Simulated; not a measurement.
**BaPbO3: a fit and a missing row**

BaPbO3, Imma, a = 6.118 Å, b = 8.652 Å, c = 6.199 Å. The structure is a COD entry; whether it is the stable form wasn't checked. The program: PBE, PAW, 420 eV, Γ-centred 8×8×8 mesh on 10 atoms, Gaussian smearing 0.01 eV; no spin polarisation. Shape and atoms are relaxed at each volume; pressure is positive in compression.

| V (Å³/atom) | P (GPa) |
| --- | --- |
| 14.929 | 11.71 |
| 15.421 | 7.09 |
| 15.913 | 3.25 |
| 16.406 | 0.04 |
| 16.898 | -2.64 |
| 17.390 | -4.86 |
| 18.046 | ? |

Take V0 = 16.406 Å³/atom, count pressures from its P0 = 0.04 GPa, fit the third-order Birch–Murnaghan form to the other rows, and predict the missing pressure.

With the Eulerian strain f = ½[(V0/V)^(2/3) − 1] and y = (P − P0)/[3f(1 + 2f)^(5/2)], the form is the line y = B0 + 1.5 B0 (B0′ − 4) f. Rows (f, y): 0.03246, 102.4; 0.02107, 100.6; 0.01027, 99.0; -0.00975, 96.2; -0.01904, 94.5. Means f = 0.007002, y = 98.540; Σ(Δf)² = 0.001816, ΣΔfΔy = 0.2732; the slope is their ratio. y = 97.49 + 150.5 f GPa, so B0 = 97.5 GPa and B0′ = 4 + 2 × (150.5)/(3 × 97.49) = 5.03. At V = 18.046, f = -0.03077, y = 92.86 and P = -7.27 GPa. The run gave -7.24 GPa, so the fit is 0.03 GPa too low, a small miss on the scale of the series. The form still works here, 27 % of the fitted range beyond its end.

Spin–orbit coupling is left out, which can shift energies with elements as heavy as these.

Cost: 7 runs of about 37 core-minutes in all, on Arm Neoverse V1 (shared hosts).